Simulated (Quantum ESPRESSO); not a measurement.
# Mg2Ge (Fm-3m) in Quantum ESPRESSO: equation of state

Aim: energy against volume of Mg2Ge in PBE, for its equilibrium volume and stiffness.

All numbers are computed with Quantum ESPRESSO 7.5; they aren't measurements. Logs are shortened: lines on timing, memory, paths and dates and some standing lists are left out, and cuts for length are marked.

**1. The crystal as given**

Symmetry: Fm-3m, No. 225, cubic system. Conventional cell: a = 6.378 Å, b = 6.378 Å, c = 6.378 Å, α = 90.00°, β = 90.00°, γ = 90.00°. Around Ge (site symmetry m-3m) lie 8 Mg at 2.76 Å. Mg (site symmetry -43m) is surrounded by 4 Ge at 2.76 Å.

**2. Single point, PBE, 20.32 Å³/atom**

The input, pw.in:

```
&CONTROL
  calculation = 'scf'
  prefix = 'pwscf'
  outdir = './tmp'
  pseudo_dir = './pseudo'
  tprnfor = .true.
  tstress = .true.
  disk_io = 'nowf'
/
&SYSTEM
  ibrav = 0
  nat = 3
  ntyp = 2
  ecutwfc = 55
  ecutrho = 440
  nbnd = 15
  occupations = 'smearing'
  smearing = 'fd'
  degauss = 0.00367493
/
&ELECTRONS
  conv_thr = 6d-10
  electron_maxstep = 120
  mixing_beta = 0.5
/
ATOMIC_SPECIES
Ge    72.6300 ge_pbe_v1.4.uspp.F.UPF
Mg    24.3050 Mg.pbe-n-kjpaw_psl.0.3.0.UPF
CELL_PARAMETERS angstrom
   0.0000000000    3.1239001007    3.1239001007
   3.1239001007    0.0000000000    3.1239001007
   3.1239001007    3.1239001007    0.0000000000
ATOMIC_POSITIONS crystal
Ge     0.0000000000    0.0000000000    0.0000000000
Mg     0.7500000000    0.7500000000    0.7500000000
Mg     0.2500000000    0.2500000000    0.2500000000
K_POINTS automatic
7 7 7 0 0 0
```

Potentials or basis: SSSP 1.3 efficiency PBE.

The run is started by

```console
$ OMP_NUM_THREADS=1 pw.x -in pw.in > pw.out
```

pw.out:

```text
This program is part of the open-source Quantum ESPRESSO suite
     for quantum simulation of materials; please cite
         "P. Giannozzi et al., J. Phys.:Condens. Matter 21 395502 (2009);
         "P. Giannozzi et al., J. Phys.:Condens. Matter 29 465901 (2017);
         "P. Giannozzi et al., J. Chem. Phys. 152 154105 (2020);
     in publications or presentations arising from this work. More details at

     file Mg.pbe-n-kjpaw_psl.0.3.0.UPF: wavefunction(s)  3S renormalized
     Message from routine setup:
     using ibrav=0 with symmetry is DISCOURAGED, use correct ibrav instead

     G-vector sticks info
     --------------------
     sticks:   dense  smooth     PW     G-vecs:    dense   smooth      PW
     Sum        2107    1057    313                64071    22659    3695

     Using Slab Decomposition

     bravais-lattice index     =            0
     lattice parameter (alat)  =       8.3485  a.u.
     unit-cell volume          =     411.4509 (a.u.)^3
     number of atoms/cell      =            3
     number of atomic types    =            2
     number of electrons       =        18.00
     number of Kohn-Sham states=           15
     kinetic-energy cutoff     =      55.0000  Ry
     charge density cutoff     =     440.0000  Ry
     scf convergence threshold =      6.0E-10
     mixing beta               =       0.5000
     number of iterations used =            8  plain     mixing
     Exchange-correlation= SLA  PW   PBX  PBC
                           (   1   4   3   4   0   0   0)

     celldm(1)=   8.348549  celldm(2)=   0.000000  celldm(3)=   0.000000
     celldm(4)=   0.000000  celldm(5)=   0.000000  celldm(6)=   0.000000

     crystal axes: (cart. coord. in units of alat)
               a(1) = (   0.000000   0.707107   0.707107 )
               a(2) = (   0.707107   0.000000   0.707107 )
               a(3) = (   0.707107   0.707107   0.000000 )

     reciprocal axes: (cart. coord. in units 2 pi/alat)
               b(1) = ( -0.707107  0.707107  0.707107 )
               b(2) = (  0.707107 -0.707107  0.707107 )
               b(3) = (  0.707107  0.707107 -0.707107 )

     PseudoPot. # 1 for Ge read from file:
     ge_pbe_v1.4.uspp.F.UPF
     Pseudo is Ultrasoft + core correction, Zval = 14.0
     Generated by new atomic code, or converted to UPF format
     Using radial grid of  873 points,  6 beta functions with:
                l(1) =   0
                l(2) =   0
                l(3) =   1
                l(4) =   1
                l(5) =   2
                l(6) =   2
     Q(r) pseudized with  8 coefficients,  rinner =    1.400   1.400   1.400
                                                       1.400   1.400

     PseudoPot. # 2 for Mg read from file:
     Mg.pbe-n-kjpaw_psl.0.3.0.UPF
     Pseudo is Projector augmented-wave + core cor, Zval =  2.0
     Generated using "atomic" code by A. Dal Corso  v.5.0.99 svn rev. 10869
     Shape of augmentation charge: PSQ
     Using radial grid of 1129 points,  4 beta functions with:
                l(1) =   0
                l(2) =   0
                l(3) =   1
                l(4) =   1
     Q(r) pseudized with 0 coefficients

     atomic species   valence    mass     pseudopotential
     Ge               14.00    72.63000     Ge( 1.00)
     Mg                2.00    24.30500     Mg( 1.00)

     48 Sym. Ops., with inversion, found

   Cartesian axes

     site n.     atom                  positions (alat units)
         1        Ge     tau(   1) = (   0.0000000   0.0000000   0.0000000  )
         2        Mg     tau(   2) = (   1.0606602   1.0606602   1.0606602  )
         3        Mg     tau(   3) = (   0.3535534   0.3535534   0.3535534  )

     number of k points=    20  Fermi-Dirac smearing, width (Ry)=  0.0037
                       cart. coord. in units 2pi/alat
        k(    1) = (   0.0000000   0.0000000   0.0000000), wk =   0.0058309
        k(    2) = (   0.1010153   0.1010153  -0.1010153), wk =   0.0466472
        k(    3) = (   0.2020305   0.2020305  -0.2020305), wk =   0.0466472
        k(    4) = (   0.3030458   0.3030458  -0.3030458), wk =   0.0466472
        k(    5) = (   0.2020305  -0.0000000   0.0000000), wk =   0.0349854
        k(    6) = (   0.3030458   0.1010153  -0.1010153), wk =   0.1399417
[... 12 lines left out ...]
        k(   19) = (  -0.1010153  -0.5050763   0.7071068), wk =   0.1399417
        k(   20) = (   0.0000000  -0.4040610   0.6060915), wk =   0.1399417

     Dense  grid:    64071 G-vectors     FFT dimensions: (  60,  60,  60)

     Smooth grid:    22659 G-vectors     FFT dimensions: (  40,  40,  40)

     Initial potential from superposition of free atoms

     starting charge      17.9973, renormalised to      18.0000
     Starting wfcs are   17 randomized atomic wfcs

     Self-consistent Calculation

     iteration #  1     ecut=    55.00 Ry     beta= 0.50
     Davidson diagonalization with overlap
     ethr =  1.00E-02,  avg # of iterations =  4.1

     Threshold (ethr) on eigenvalues was too large:
     Diagonalizing with lowered threshold

     Davidson diagonalization with overlap
     ethr =  6.17E-04,  avg # of iterations =  1.1

     total energy              =    -280.92581351 Ry
     estimated scf accuracy    <       0.10984415 Ry

     iteration #  2     ecut=    55.00 Ry     beta= 0.50
     Davidson diagonalization with overlap
     ethr =  6.10E-04,  avg # of iterations =  2.0
[... 29 lines left out ...]
     total energy              =    -280.94073969 Ry
     estimated scf accuracy    <       0.00000004 Ry

     iteration #  7     ecut=    55.00 Ry     beta= 0.50
     Davidson diagonalization with overlap
     ethr =  2.24E-10,  avg # of iterations =  2.9

     End of self-consistent calculation

          k = 0.0000 0.0000 0.0000 (  2741 PWs)   bands (ev):

   -17.7007 -17.7007 -17.7007 -17.6807 -17.6807  -4.0908   5.9489   5.9489
     5.9489   7.3629   8.9106   8.9106   8.9106  12.1746  12.6898

          k = 0.1010 0.1010-0.1010 (  2806 PWs)   bands (ev):

   -17.7007 -17.7005 -17.7005 -17.6807 -17.6807  -3.9091   4.3521   5.7462
     5.7462   7.8848   9.2597   9.2597   9.6964  11.2799  11.2799

          k = 0.2020 0.2020-0.2020 (  2833 PWs)   bands (ev):
[... 61 lines left out ...]
   -17.7023 -17.6979 -17.6979 -17.6817 -17.6793  -2.3881   1.4784   3.9134
     3.9134   6.1778   6.7136  13.6736  13.6736  14.6389  14.8293

          k =-0.0000-0.6061 0.6061 (  2854 PWs)   bands (ev):

   -17.7019 -17.6981 -17.6979 -17.6815 -17.6794  -2.2223   1.4020   3.0384
     3.9659   6.3807   7.6565  13.2992  13.3347  13.6695  14.0370

          k = 0.4041 0.2020 0.0000 (  2839 PWs)   bands (ev):

   -17.7010 -17.6993 -17.6990 -17.6810 -17.6800  -3.0058   2.3304   3.5893
     4.6808   8.3110   8.5967   9.4164  11.6034  11.9281  14.7474

          k =-0.2020-0.4041 0.6061 (  2834 PWs)   bands (ev):

   -17.7004 -17.6996 -17.6985 -17.6809 -17.6801  -2.5217   1.5644   3.0495
     4.2264   8.2826   8.8045  10.3138  11.5157  12.6737  13.7134

          k =-0.1010-0.5051 0.7071 (  2838 PWs)   bands (ev):

   -17.7014 -17.6987 -17.6979 -17.6813 -17.6796  -2.3310   1.6551   3.0528
     3.5050   7.4465   8.1025  10.9595  13.0334  13.7903  14.4582

          k = 0.0000-0.4041 0.6061 (  2824 PWs)   bands (ev):

   -17.7005 -17.6996 -17.6979 -17.6811 -17.6799  -2.2441   1.9851   2.1360
     3.5726   7.9746   9.7945  10.4753  10.7336  13.7875  13.9241

     the Fermi energy is     6.0489 ev

!    total energy              =    -280.94073970 Ry
     estimated scf accuracy    <          3.8E-10 Ry
     smearing contrib. (-TS)   =      -0.00007072 Ry
     internal energy E=F+TS    =    -280.94066897 Ry

     The total energy is F=E-TS. E is the sum of the following terms:
     one-electron contribution =    -166.21786816 Ry
     hartree contribution      =      97.10663482 Ry
     xc contribution           =     -61.66394865 Ry
     ewald contribution        =     -87.56490585 Ry
     one-center paw contrib.   =     -62.60058114 Ry

     convergence has been achieved in   7 iterations

     Forces acting on atoms (cartesian axes, Ry/au):

     atom    1 type  1   force =    -0.00000000   -0.00000000    0.00000000
     atom    2 type  2   force =     0.00000000   -0.00000000    0.00000000
     atom    3 type  2   force =    -0.00000000    0.00000000   -0.00000000

     Total force =     0.000000     Total SCF correction =     0.000000

     Computing stress (Cartesian axis) and pressure

          total   stress  (Ry/bohr**3)                   (kbar)     P=       46.44
   0.00031567   0.00000000   0.00000000           46.44        0.00        0.00
   0.00000000   0.00031567   0.00000000            0.00       46.44        0.00
   0.00000000   0.00000000   0.00031567            0.00        0.00       46.44

=------------------------------------------------------------------------------=
   JOB DONE.
=------------------------------------------------------------------------------=
```

It took 20 s on 1 thread of Arm Neoverse V1, shared host; peak memory 0.27 GiB.

Results:

* Free energy: -3822.3935 eV
* Pressure: 4.6 GPa
* Band gap on the k mesh: 0.23 eV, indirect (least direct gap 1.41 eV)

Caveat: an odd mesh through Γ misses points on the zone boundary, where band edges often lie.

**3. Single point, PBE, 20.76 Å³/atom**

Changes to pw.in since step 2:

```diff
@@ -29,5 +29,5 @@
 CELL_PARAMETERS angstrom
-   0.0000000000    3.1239001007    3.1239001007
-   3.1239001007    0.0000000000    3.1239001007
-   3.1239001007    3.1239001007    0.0000000000
+   0.0000000000    3.1459001220    3.1459001220
+   3.1459001220    0.0000000000    3.1459001220
+   3.1459001220    3.1459001220    0.0000000000
 ATOMIC_POSITIONS crystal
```

Potentials or basis: SSSP 1.3 efficiency PBE.

The run is started by

```console
$ OMP_NUM_THREADS=1 pw.x -in pw.in > pw.out
```

It took 20 s on 1 thread of Arm Neoverse V1, shared host; peak memory 0.27 GiB.

Results (log left out):

```yaml
Free_energy: -3822.4254 eV
Pressure: 3.3 GPa
Band_gap_on_the_k_mesh: 0.25 eV, indirect (least direct gap 1.29 eV)
```

Caveat: an odd mesh through Γ misses points on the zone boundary, where band edges often lie.

(Continued in part 2 of 2.)
